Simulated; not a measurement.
How much do the gradients of Al12W depend on the method?

Cell: a Materials Project structure (computed, not necessarily an observed phase), atoms as given.

```
Al W
1.0
    -3.76547    3.76547    3.76547
     3.76547   -3.76547    3.76547
     3.76547    3.76547   -3.76547
Al W
12 1
Cartesian
  1.4075 2.3166 0.0000
  -1.4489 3.7655 2.3579
  0.0000 1.4075 5.2144
  1.4489 3.7655 2.3579
  3.7655 2.3579 -1.4489
  5.2144 0.0000 1.4075
  3.7655 2.3579 1.4489
  0.0000 1.4075 2.3166
  2.3166 0.0000 1.4075
  2.3579 -1.4489 3.7655
  1.4075 5.2144 0.0000
  2.3579 1.4489 3.7655
  0.0000 0.0000 0.0000
```

Sites (sets of like atoms) are named by element and the number of their first atom in this list.

First run. Computed with an electronic-structure code: DFT, PBE, plane waves and PAW, scalar-relativistic, 420 eV cutoff, Γ-centred 6×6×6 k-points, Fermi–Dirac smearing 0.05 eV.

```csv
site,atom,V_zz (10²¹ V/m²),η
Al,1,-2.17,0.49
```

Second run. The same atoms and settings, except that spin–orbit coupling is included (fully relativistic PAW files).

Q: What does the second run give?

A: 

| site | atom | V_zz | η | change of V_zz |
| --- | --- | --- | --- | --- |
| Al | 1 | -2.15 | 0.50 | +0.02 |

No V_zz moves by more than 0.02. In per cent, |V_zz| changes by -1 on Al (all sites that start above 2). Sites without a gradient aren't listed.

With no gap above 0.1 eV, as in a metal, the gradients converge slowly in k; expect changes of a tenth or more on a denser mesh.

Of two timed runs behind this (inputs of 13 atoms), the shorter took 13 s of wall time and the longer 98 s, on one thread of Arm Neoverse V1. Launch command: `dft run input.yaml --threads 1 --pin off --max-ram 2560MiB --backend cpu --events-out ev --progress --plain --runs-dir out`. The hosts were shared with other jobs. The program was a development build.
